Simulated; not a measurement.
Sensitivity of the gradients in MoH4O5 to the input

Cell: a Materials Project structure (computed, not necessarily an observed phase).

Space group Pc (No. 7); a = 6.1728, b = 4.2481, c = 7.8535 Å, β = 100.65°.

| site | Wyckoff | site symmetry | x | y | z |
| --- | --- | --- | --- | --- | --- |
| H1 | 2a | 1 | 0.4332 | 0.5641 | 0.8828 |
| H2 | 2a | 1 | 0.6257 | 0.7709 | 0.1026 |
| H3 | 2a | 1 | 0.5552 | 0.2903 | 0.0049 |
| H7 | 2a | 1 | 0.4257 | 0.9944 | 0.2245 |
| Mo | 2a | 1 | 0.9947 | 0.9142 | 0.2742 |
| O11 | 2a | 1 | 0.9872 | 0.0076 | 0.9957 |
| O13 | 2a | 1 | 0.5006 | 0.5071 | 0.0008 |
| O15 | 2a | 1 | 0.9943 | 0.5063 | 0.2600 |
| O17 | 2a | 1 | 0.2972 | 0.0148 | 0.2851 |
| O18 | 2a | 1 | 0.6793 | 0.9609 | 0.1815 |

One atom of each set is listed.

Reference run. The numbers come from a DFT calculation (PBE, plane waves and PAW, scalar-relativistic, 420 eV cutoff, Γ-centred 4×5×3 k-points, Fermi–Dirac smearing 0.02 eV).

(1) The input is changed as follows: `kpoints.mp_grid.shift`: not typed → [0.5, 0.5, 0.5]. What happens to V_zz (10²¹ V/m²) and η?

## Answers

(1) 

| site | V_zz reference | η reference | V_zz changed | η changed |
| --- | --- | --- | --- | --- |
| H1 | 4.01 | 0.10 | 4.01 | 0.10 |
| H2 | 2.02 | 0.11 | 2.02 | 0.11 |
| H3 | 3.79 | 0.10 | 3.79 | 0.10 |
| H7 | 3.03 | 0.02 | 3.03 | 0.01 |
| Mo | -12.21 | 0.96 | -12.22 | 0.96 |
| O11 | 3.57 | 0.68 | 3.58 | 0.67 |
| O13 | -14.84 | 0.75 | -14.84 | 0.75 |
| O15 | -1.66 | 0.63 | -1.67 | 0.63 |
| O17 | 10.16 | 0.21 | 10.16 | 0.21 |
| O18 | -7.08 | 0.89 | -7.08 | 0.89 |

No V_zz moves by more than 0.02. SCF iterations: 11 and 11.

On the reference run: The largest force is 0.9 eV/Å, so the atoms aren't at the calculated equilibrium and relaxing them would move these values. Without spin–orbit coupling (the program notes it for Mo) the gradients can shift by some per cent, and by up to a factor of two, as the program warns. The lattice is static: at room temperature water may turn and average the couplings of its hydrogen.

Of two timed runs behind this (inputs of 20 atoms), the shorter took 42 s of wall time and the longer 46 s, on one thread of Arm Neoverse V2. Launch command: `dft run input.yaml --threads 1 --pin off --max-ram 2560MiB --backend cpu --events-out ev --progress --plain --runs-dir out`. The hosts were shared, and the program was a development build.
